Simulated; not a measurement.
# Cr on a Ca site in CaF2, part 2 of 3

Aim: make a Cr on a Ca site in a supercell of 60 atoms of CaF2, relax it, in the charges +1, 0, -1, and find its formation energy, moment and surroundings.

DFT PBE, scalar-relativistic, plane waves, PAW.

## 12. The log goes on: Cr on a Ca site (a), charge +1, atoms relaxed at the host's cell

Output, continued, cut to the lines that bear on the results:

```text
SCF iter   8: F=-70357.058709 eV  HF=-70357.058720 eV  |F-HF|=1.12e-5  |Δ(HF+E_count)|=   1.54e-5  Δρ=2.06e-5 (↑2.06e-5 ↓1.51e-5)  dr2=1.24e-5  dr2_m=8.82e-8  M=3.000 μB ∫|m|=3.191 μB  ethr=1.54e-9  ⟨swp⟩=10.5  Hψ=2866  notcnv=0
[...]
relax step   2: F+E_penalty+E_count = -70357.05870911 eV  Δ(F+E_penalty+E_count) = -1.014e0 eV  max|allowed force component| = 8.697e-2 eV/Å  Δτ_max = 0.1432 Å  (8 SCF iters, dr2 threshold 3.62e-5 eV, accepted)
[...]
  F (periodic)     = -70357.087514  (uncorrected; the corrections below are reported, never added to it)
[...]
  F Makov-Payne    = -70356.835363  (F + E_corr1; no measured alignment; for a localised charge, not one spread in a band: unchecked)
  no potential alignment in this run, which stands beside a crystal: run the host's input off dft write-host-input, and read the two finished runs by dft place-levels (neither reads a slab, a wire or a sheet, whose cell leaves a vacuum)
--- Band table (eV) ---
```

## 13. The output, continued: Cr on a Ca site (a), charge +1, atoms relaxed at the host's cell

The log, continued, cut to the lines that bear on the results:

```text
[...]
--- Relaxed structure (4 steps of the walk, 4 accepted, 0 SCFs on fresh bases) ---
  F+E_penalty+E_count = -70357.08751358 eV   max|allowed force component| = 1.835e-2 eV/Å
  atoms:
    - { symbol: Cr, position: [0.4, 0.19999999999999998, 0.6] }
    - { symbol: Ca, position: [0.7498263174093095, 0.2503544266403785, 0.49894183071912024] }
    - { symbol: Ca, position: [0.10023129821129093, 0.2999268441535991, 0.4001581423648901] }
[...]
    38      F      7.7653    -0.0002
    39      F      7.7653    -0.0002
    40      F      7.6587     0.0035
    41      F      7.7653    -0.0002
    42      F      7.6587     0.0035
    43      F      7.6587     0.0035
    44      F      7.7653    -0.0002
    45      F      7.7648     0.0000
    46      F      7.7653    -0.0002
    47      F      7.7653    -0.0002
    48      F      7.7653    -0.0002
    49      F      7.7653    -0.0002
    50      F      7.7653    -0.0002
    51      F      7.7653    -0.0002
```

## 14. The log goes on: Cr on a Ca site (a), charge +1, atoms relaxed at the host's cell

Output, continued:

```text
    52      F      7.7653    -0.0002
    53      F      7.7653    -0.0002
    54      F      7.7653    -0.0002
    55      F      7.7648     0.0000
    56      F      7.6587     0.0035
    57      F      7.7653    -0.0002
    58      F      7.7648     0.0000
    59      F      7.7648     0.0000
  spilling = 0.008091 (of n_electrons = 483.000000)
```

It took 2 min on 4 threads of Intel Xeon at 2.50GHz (Skylake/Cascade Lake), shared host; peak memory 1.8 GiB.

Step by step:

| step | energy from step 1 (eV/cell) | largest force component (eV/Å) |
| --- | --- | --- |
| 1 | 0.0000 | 0.7606 |
| 2 | -1.0138 | 0.0870 |
| 3 | -1.0315 | 0.0728 |
| 4 | -1.0426 | 0.0183 |

Step 1 is the start.

The largest move, 0.16 Å, is shared by several atoms, F29 among them.

Total moment 3.00 μB. The largest moments inside atomic spheres (μB): Cr1 (2.64).

## 15. Charge +1 again, with another moment

From the relaxed positions the run starts again with a total moment of 1 μB; the lower of the two states is kept.

input.yaml reads:

```yaml
crystal:
  lattice:
    - [8.2676431447, -2.7558810482, 5.5117620964]
    - [-8.2676431447, 2.7558810482, 5.5117620964]
    - [-2.7558810482, -8.2676431447, -5.5117620964]
  atoms:
    - { symbol: Cr, position: [0.4, 0.2, 0.6], spin: 1.0 }
    - { symbol: Ca, position: [0.7498263174, 0.2503544266, 0.4989418307] }
    - { symbol: Ca, position: [0.1002312982, 0.2999268442, 0.4001581424] }
    - { symbol: Ca, position: [0.4503544266, 0.3514125959, 0.3005281092] }
    - { symbol: Ca, position: [0.9, 0.7, 0.6] }
    - { symbol: Ca, position: [0.7978788518, 0.3985778889, 0.1964567407] }
    - { symbol: Ca, position: [0.2485874041, 0.7491155133, 0.4989418307] }
    - { symbol: Ca, position: [0.15, 0.45, 0.1] }
    - { symbol: Ca, position: [0.0501736826, 0.1496455734, 0.7010581693] }
    - { symbol: Ca, position: [0.5985778889, 0.8021211482, 0.4006990371] }
    - { symbol: Ca, position: [0.4999268442, 0.4997687018, -0.0003044541] }
    - { symbol: Ca, position: [0.9491155133, 0.8501736826, 0.3005281092] }
    - { symbol: Ca, position: [0.8508844867, 0.5498263174, 0.8994718908] }
    - { symbol: Ca, position: [0.3000731558, 0.9002312982, 0.2003044541] }
    - { symbol: Ca, position: [0.2014221111, 0.5978788518, 0.7993009629] }
    - { symbol: Ca, position: [0.65, 0.95, 0.1] }
    - { symbol: Ca, position: [0.5514125959, 0.6508844867, 0.7010581693] }
    - { symbol: Ca, position: [0.0021211482, 0.0014221111, 0.0035432593] }
    - { symbol: Ca, position: [0.3496455734, 0.0485874041, 0.8994718908] }
    - { symbol: Ca, position: [0.6997687018, 0.1000731558, 0.7998418576] }
    - { symbol: F, position: [0.5731489961, 0.979137171, 0.3012105567] }
    - { symbol: F, position: [0.9280615605, 0.0268510039, 0.2059881749] }
    - { symbol: F, position: [0.2799074861, 0.0770282893, 0.1051567802] }
    - { symbol: F, position: [0.620862829, 0.1220733857, -0.0059881749] }
    - { symbol: F, position: [0.073263785, 0.4743651211, 0.2984268759] }
    - { symbol: F, position: [0.9759382452, 0.1748369091, 0.9015731241] }
    - { symbol: F, position: [0.4251630909, 0.526736215, 0.2011013361] }
    - { symbol: F, position: [0.3306118436, 0.2202936773, 0.7805709506] }
    - { symbol: F, position: [0.2397227267, 0.9500408931, 0.4194290494] }
    - { symbol: F, position: [0.7718715091, 0.5747507059, 0.0948432198] }
    - { symbol: F, position: [0.6499591069, 0.2693881564, 0.6896818337] }
    - { symbol: F, position: [0.1256348789, 0.6240617548, -0.0011013361] }
    - { symbol: F, position: [0.0252492941, 0.3200925139, 0.5971208032] }
    - { symbol: F, position: [0.4779266143, 0.6719384395, 0.8987894433] }
    - { symbol: F, position: [0.3797063227, 0.3602772733, 0.5103181663] }
    - { symbol: F, position: [0.8246631247, 0.7235994692, 0.8024451956] }
    - { symbol: F, position: [0.7211542736, 0.4222179291, 0.3975548044] }
    - { symbol: F, position: [0.1777820709, 0.7753368753, 0.6989363445] }
    - { symbol: F, position: [0.5229717107, 0.8281284909, 0.6028791968] }
    - { symbol: F, position: [0.8764005308, 0.8788457264, 0.5010636555] }
    - { symbol: F, position: [0.4202936773, 0.0397227267, 0.6896818337] }
    - { symbol: F, position: [0.7747507059, 0.0799074861, 0.6028791968] }
    - { symbol: F, position: [0.1500408931, 0.1306118436, 0.5103181663] }
    - { symbol: F, position: [0.4693881564, 0.1797063227, 0.4194290494] }
    - { symbol: F, position: [0.9235994692, 0.5211542736, 0.6989363445] }
    - { symbol: F, position: [0.8240617548, 0.2251630909, 0.2984268759] }
    - { symbol: F, position: [0.2770282893, 0.5718715091, 0.5971208032] }
    - { symbol: F, position: [0.179137171, 0.2779266143, 0.2059881749] }
    - { symbol: F, position: [0.0788457264, 0.9777820709, 0.8024451956] }
    - { symbol: F, position: [0.6222179291, 0.6246631247, 0.5010636555] }
    - { symbol: F, position: [0.5200925139, 0.3229717107, 0.0948432198] }
    - { symbol: F, position: [0.9753368753, 0.6764005308, 0.3975548044] }
    - { symbol: F, position: [0.8719384395, 0.3731489961, -0.0059881749] }
    - { symbol: F, position: [0.3220733857, 0.7280615605, 0.3012105567] }
    - { symbol: F, position: [0.2268510039, 0.420862829, 0.8987894433] }
    - { symbol: F, position: [0.6743651211, 0.7759382452, 0.2011013361] }
    - { symbol: F, position: [0.5602772733, 0.4499591069, 0.7805709506] }
    - { symbol: F, position: [0.0281284909, 0.8252492941, 0.1051567802] }
    - { symbol: F, position: [0.3748369091, 0.873263785, -0.0011013361] }
    - { symbol: F, position: [0.726736215, 0.9256348789, 0.9015731241] }
  host:
    lattice:
      - [0.0, 2.7558810482, 2.7558810482]
      - [2.7558810482, 0.0, 2.7558810482]
      - [2.7558810482, 2.7558810482, 0.0]
    atoms:
      - { symbol: Ca, position: [0.0, 0.0, 0.0] }
      - { symbol: F, position: [0.75, 0.75, 0.75] }
      - { symbol: F, position: [0.25, 0.25, 0.25] }
total_charge: 1
basis:
  ecutwfc: 420
  xc_grid: 2
kpoints:
  mp_grid: { grid: [1, 1, 1], shift: [0.0, 0.0, 0.0] }
hamiltonian:
  xc: pbe
scf:
  occupations: { method: gaussian, width: 0.01 }
output:
  forces: true
  stress: false
  eigenvalues: true
  populations: true
  charged_corrections:
    defect_position: [0.4, 0.2, 0.6]
    epsilon: [[8.7475, 0.0, 0.0], [0.0, 8.7475, 0.0], [0.0, 0.0, 8.7475]]
magnetization:
  spin_polarized: true
relax:
  adjacent_minimum: "off"
  f_tol: 0.025
  max_steps: 45
```

Command:

```console
dft run input.yaml --threads 4 --pin off --max-ram 10240MiB --backend cpu --events-out ev --progress --plain --runs-dir out
```

The log of the run, cut to the lines that bear on the results:

```text
Warning: RAYON_NUM_THREADS=4 ignored (pool sized by the plan → 4); use --threads N
[...]
[... 5 set-up lines as earlier in the session ...]
[...]
Crystal: 60 atoms, lattice volume = 837.223 Å³
[...]
Starting moments: Σ|m| = 1 μB on 1 of 60 sites; this step starts from the density that it was given
[...]
spin=Collinear: Resta preconditioning applied to the charge; magnetization (m = ρ↑ − ρ↓) channel mixes plain (no charge-response kernel on spin).
[...]
SCF iter   3: F=—  HF=-70357.087513 eV  |F-HF|=—  |Δ(HF+E_count)|=   3.54e-8  Δρ=2.13e-6 (↑2.13e-6 ↓1.82e-6)  dr2=2.19e-7  dr2_m=4.77e-10  M=3.000 μB ∫|m|=3.173 μB  β_m=0.71  ethr=7.77e-11  ⟨swp⟩=2.0  Hψ=1087  notcnv=0
```

## 16. The log goes on: Cr on a Ca site (a), charge +1, atoms relaxed at the host's cell, started again with a moment of 1 muB

Output, continued, cut to the lines that bear on the results:

```text
SCF iter   4: F=-70357.087514 eV  HF=-70357.087514 eV  |F-HF|=5.44e-9  |Δ(HF+E_count)|=   2.34e-7  Δρ=8.51e-7 (↑8.51e-7 ↓7.98e-7)  dr2=2.34e-8  dr2_m=5.47e-11  M=3.000 μB ∫|m|=3.173 μB  ethr=2.07e-11  ⟨swp⟩=3.0  Hψ=2022  notcnv=0
[...]
relax step   2: F+E_penalty+E_count = -70357.08751361 eV  Δ(F+E_penalty+E_count) = -4.850e-6 eV  max|allowed force component| = 1.835e-2 eV/Å  Δτ_max = 0.0000 Å  (4 SCF iters, accepted)
[...]
  F (periodic)     = -70357.087514  (uncorrected; the corrections below are reported, never added to it)
[...]
  F Makov-Payne    = -70356.835363  (F + E_corr1; no measured alignment; for a localised charge, not one spread in a band: unchecked)
  no potential alignment in this run, which stands beside a crystal: run the host's input off dft write-host-input, and read the two finished runs by dft place-levels (neither reads a slab, a wire or a sheet, whose cell leaves a vacuum)
--- Band table (eV) ---
[...]
```

## 17. The output, continued: Cr on a Ca site (a), charge +1, atoms relaxed at the host's cell, started again with a moment of 1 muB

Output, continued:

```text
[... 1 line left out ...]
--- Relaxed structure (2 steps of the walk, 2 accepted, 0 SCFs on fresh bases) ---
  F+E_penalty+E_count = -70357.08751361 eV   max|allowed force component| = 1.835e-2 eV/Å
  atoms:
    - { symbol: Cr, position: [0.4, 0.19999999999999998, 0.6] }
    - { symbol: Ca, position: [0.7498263173999999, 0.25035442659999985, 0.4989418306999999] }
    - { symbol: Ca, position: [0.10023129822500002, 0.29992684417499993, 0.40015814239999997] }
    - { symbol: Ca, position: [0.45035442659999997, 0.35141259589999996, 0.3005281092] }
    - { symbol: Ca, position: [0.8999999999999999, 0.6999999999999998, 0.6] }
    - { symbol: Ca, position: [0.7978788517999997, 0.3985778888999999, 0.1964567406999999] }
    - { symbol: Ca, position: [0.24858740409999996, 0.7491155133, 0.49894183069999987] }
    - { symbol: Ca, position: [0.15, 0.44999999999999996, 0.09999999999999999] }
    - { symbol: Ca, position: [0.05017368260000005, 0.14964557339999995, 0.7010581693] }
    - { symbol: Ca, position: [0.5985778888999999, 0.8021211481999999, 0.40069903709999993] }
    - { symbol: Ca, position: [0.4999268441749999, 0.49976870177499993, -0.00030445404999995395] }
    - { symbol: Ca, position: [0.9491155132999998, 0.8501736825999998, 0.3005281092] }
    - { symbol: Ca, position: [0.8508844866999999, 0.5498263174, 0.8994718907999999] }
    - { symbol: Ca, position: [0.30007315582499994, 0.9002312982249999, 0.20030445405000002] }
    - { symbol: Ca, position: [0.2014221111000002, 0.5978788518, 0.7993009629] }
    - { symbol: Ca, position: [0.6499999999999998, 0.9499999999999997, 0.10000000000000003] }
    - { symbol: Ca, position: [0.5514125959, 0.6508844866999999, 0.7010581693] }
    - { symbol: Ca, position: [0.0021211482, 0.0014221110999999998, 0.0035432593] }
    - { symbol: Ca, position: [0.3496455733999999, 0.04858740410000001, 0.8994718907999999] }
    - { symbol: Ca, position: [0.6997687017749998, 0.10007315582499979, 0.7998418575999998] }
    - { symbol: F, position: [0.5731489961249999, 0.979137171, 0.301210556675] }
    - { symbol: F, position: [0.9280615605499998, 0.026851003875, 0.20598817487499993] }
    - { symbol: F, position: [0.27990748609999994, 0.07702828929999997, 0.10515678019999997] }
    - { symbol: F, position: [0.620862829, 0.12207338567499987, -0.005988174874999974] }
    - { symbol: F, position: [0.073263785, 0.47436512109999995, 0.29842687589999994] }
    - { symbol: F, position: [0.9759382452, 0.17483690909999988, 0.9015731240999999] }
    - { symbol: F, position: [0.42516309089999993, 0.5267362149999999, 0.20110133609999997] }
    - { symbol: F, position: [0.33061184362500007, 0.22029367729999996, 0.7805709505749999] }
    - { symbol: F, position: [0.2397227267249999, 0.9500408930499997, 0.4194290494249999] }
    - { symbol: F, position: [0.7718715090999997, 0.5747507058999998, 0.09484321979999998] }
    - { symbol: F, position: [0.6499591069499999, 0.2693881563749999, 0.689681833675] }
    - { symbol: F, position: [0.12563487890000002, 0.6240617547999999, -0.0011013360999999888] }
    - { symbol: F, position: [0.02524929410000004, 0.32009251389999993, 0.5971208031999999] }
    - { symbol: F, position: [0.477926614325, 0.6719384394499999, 0.898789443325] }
    - { symbol: F, position: [0.3797063226999999, 0.3602772732749999, 0.5103181663249999] }
    - { symbol: F, position: [0.8246631247, 0.7235994691999998, 0.8024451955999999] }
    - { symbol: F, position: [0.7211542735999998, 0.42221792909999983, 0.39755480439999996] }
    - { symbol: F, position: [0.1777820709, 0.7753368752999997, 0.6989363444999999] }
    - { symbol: F, position: [0.5229717107, 0.8281284908999997, 0.6028791967999999] }
    - { symbol: F, position: [0.8764005307999998, 0.8788457263999998, 0.5010636554999999] }
    - { symbol: F, position: [0.4202936772999999, 0.03972272672499996, 0.6896818336749999] }
    - { symbol: F, position: [0.7747507058999997, 0.07990748609999987, 0.6028791967999999] }
    - { symbol: F, position: [0.15004089304999998, 0.13061184362500003, 0.510318166325] }
    - { symbol: F, position: [0.46938815637499987, 0.17970632269999992, 0.41942904942499987] }
    - { symbol: F, position: [0.9235994691999998, 0.5211542735999999, 0.6989363444999999] }
    - { symbol: F, position: [0.8240617547999998, 0.2251630908999998, 0.29842687589999994] }
    - { symbol: F, position: [0.2770282893, 0.5718715091, 0.5971208031999999] }
    - { symbol: F, position: [0.17913717099999998, 0.277926614325, 0.20598817487499993] }
    - { symbol: F, position: [0.07884572640000001, 0.9777820708999999, 0.8024451956] }
    - { symbol: F, position: [0.6222179290999998, 0.6246631246999998, 0.5010636554999999] }
    - { symbol: F, position: [0.5200925138999999, 0.32297171069999997, 0.09484321979999999] }
    - { symbol: F, position: [0.9753368752999998, 0.6764005307999996, 0.3975548043999999] }
    - { symbol: F, position: [0.8719384394499998, 0.3731489961249998, -0.005988174874999946] }
    - { symbol: F, position: [0.32207338567499993, 0.72806156055, 0.301210556675] }
    - { symbol: F, position: [0.22685100387500007, 0.4208628290000001, 0.898789443325] }
    - { symbol: F, position: [0.6743651210999999, 0.7759382451999999, 0.20110133609999997] }
    - { symbol: F, position: [0.560277273275, 0.44995910694999997, 0.7805709505749999] }
    - { symbol: F, position: [0.02812849089999997, 0.8252492940999998, 0.10515678019999991] }
    - { symbol: F, position: [0.37483690909999995, 0.8732637849999998, -0.0011013360999999888] }
    - { symbol: F, position: [0.7267362149999999, 0.9256348788999997, 0.9015731240999999] }
--- Löwdin populations: 60 sites ---
  site symbol       q [e]    m [muB]
     0     Cr     12.4047     2.8780
     1     Ca      8.2592     0.0007
     2     Ca      8.2595     0.0011
     3     Ca      8.2592     0.0007
     4     Ca      8.2592     0.0002
     5     Ca      8.2600     0.0000
     6     Ca      8.2592     0.0007
     7     Ca      8.2605     0.0000
     8     Ca      8.2592     0.0007
     9     Ca      8.2600     0.0000
    10     Ca      8.2595     0.0011
    11     Ca      8.2592     0.0007
    12     Ca      8.2592     0.0007
    13     Ca      8.2595     0.0011
    14     Ca      8.2600     0.0000
    15     Ca      8.2605     0.0000
    16     Ca      8.2592     0.0007
    17     Ca      8.2600     0.0000
    18     Ca      8.2592     0.0007
    19     Ca      8.2595     0.0011
    20      F      7.7653    -0.0002
    21      F      7.7653    -0.0002
    22      F      7.7653    -0.0002
    23      F      7.7653    -0.0002
    24      F      7.7648     0.0000
    25      F      7.7648     0.0000
    26      F      7.7648     0.0000
    27      F      7.6587     0.0035
    28      F      7.6587     0.0035
    29      F      7.7653    -0.0002
    30      F      7.6587     0.0035
    31      F      7.7648     0.0000
    32      F      7.7653    -0.0002
    33      F      7.7653    -0.0002
    34      F      7.6587     0.0035
    35      F      7.7653    -0.0002
    36      F      7.7653    -0.0002
    37      F      7.7653    -0.0002
    38      F      7.7653    -0.0002
    39      F      7.7653    -0.0002
    40      F      7.6587     0.0035
    41      F      7.7653    -0.0002
    42      F      7.6587     0.0035
    43      F      7.6587     0.0035
    44      F      7.7653    -0.0002
    45      F      7.7648     0.0000
    46      F      7.7653    -0.0002
    47      F      7.7653    -0.0002
    48      F      7.7653    -0.0002
    49      F      7.7653    -0.0002
    50      F      7.7653    -0.0002
    51      F      7.7653    -0.0002
    52      F      7.7653    -0.0002
    53      F      7.7653    -0.0002
    54      F      7.7653    -0.0002
    55      F      7.7648     0.0000
    56      F      7.6587     0.0035
    57      F      7.7653    -0.0002
    58      F      7.7648     0.0000
    59      F      7.7648     0.0000
  spilling = 0.008091 (of n_electrons = 483.000000)
```

Run time: 67 s. Hardware: 4 threads of Intel Xeon at 2.50GHz (Skylake/Cascade Lake), shared host; peak memory 1.7 GiB.

The steps of the relaxation:

| step | energy from step 1 (eV/cell) | largest force component (eV/Å) |
| --- | --- | --- |
| 1 | 0.0000 | 0.0183 |
| 2 | 0.0000 | 0.0183 |

Step 1 is the start. Step 2 solves the same geometry again.

The cell's moment is 3.00 μB; within the atoms' spheres the largest parts sit on Cr1 (2.64).

Both starts end within 3 meV of each other, with 3.00 and 3.00 μB.

[end of part 2 of 3]
